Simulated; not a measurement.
The system is Ba2CuHgO4.

```
Hg Ba Cu O
1.0
     3.93371    0.00000    0.00000
     0.00000    3.93371    0.00000
     0.00000    0.00000    9.82760
Hg Ba Cu O
1 2 1 4
Direct
  0.00000 0.00000 0.00000
  0.50000 0.50000 0.30440
  0.50000 0.50000 0.69560
  0.00000 0.00000 0.50000
  0.50000 0.00000 0.50000
  0.00000 0.50000 0.50000
  0.00000 0.00000 0.20503
  0.00000 0.00000 0.79497
```

The cell comes from a database or a generator and needn't be the stable form of this composition.

```yaml
Program: an electronic-structure code
Task: single point
Functional: PBEsol
Potentials_or_basis: built-in PAW
Cutoff: "420 eV (not typed: the program's choice for these potentials)"
k_mesh: 7 × 7 × 3
Occupations: fermi-dirac, width 0.05 eV
Spin: no spin polarisation
```

On this cell: pressure -5.2 GPa; largest force 0.522 eV/Å; band gap on the k mesh none (metal or under the smearing width).

The same run follows on a disturbed copy (atoms moved at random, drawn with an rms of 0.05 Å):

```xyz
8
Lattice="3.9337 0.0000 0.0000 0.0000 3.9337 0.0000 0.0000 0.0000 9.8276" Properties=species:S:1:pos:R:3 pbc="T T T"
Hg   -0.0110   -0.0279   -0.0084
Ba    2.0008    1.9670    2.9609
Ba    1.9697    1.9520    6.8724
Cu    0.0252    0.0194    4.9065
O     1.9588   -0.0004    4.8990
O    -0.0251    1.9731    4.9221
O    -0.0416   -0.0440    1.9838
O    -0.0391   -0.0074    7.8154
```

Q: What changes?

A: The energy (extrapolated to zero smearing) moves by +4.6 meV/atom; pressure -5.3 GPa; largest force 0.724 eV/Å; band gap on the k mesh none (metal or under the smearing width).

Forces on the atoms (eV/Å):
```
Hg  -0.097  0.015 -0.144
Ba  -0.077  0.005  0.660
Ba  -0.012  0.047 -0.722
Cu  -0.356 -0.188  0.034
O    0.267  0.031  0.012
O    0.117  0.076 -0.021
O    0.084  0.024 -0.226
O    0.075 -0.010  0.407
```

Stress tensor (GPa, compression positive):
```
-4.71  0.01  0.07
 0.01 -4.81  0.03
 0.07  0.03 -6.26
```

Caveats: an odd number of electrons without spin polarisation forces a metal; a magnetic or distorted state may lie lower; the run has no spin polarisation; semilocal functionals often make such compounds metallic where correlation or magnetic order opens a gap, which also shifts bond lengths; the PAW data sets come from PBE, with cores solved anew for the run's functional, which leaves a small shift of forces and pressure.

Of two timed runs behind this (PBEsol single point; inputs of 8 atoms), the shorter took 2.9 s of wall time and the longer 16 s, on 4 threads of Intel Xeon Platinum 8375C (Ice Lake). Launch command: `dft run input.yaml --threads 4 --pin off --max-ram 11264MiB --backend cpu --events-out ev --progress --plain --runs-dir out`. The hosts were shared with other jobs. The program was a development build.
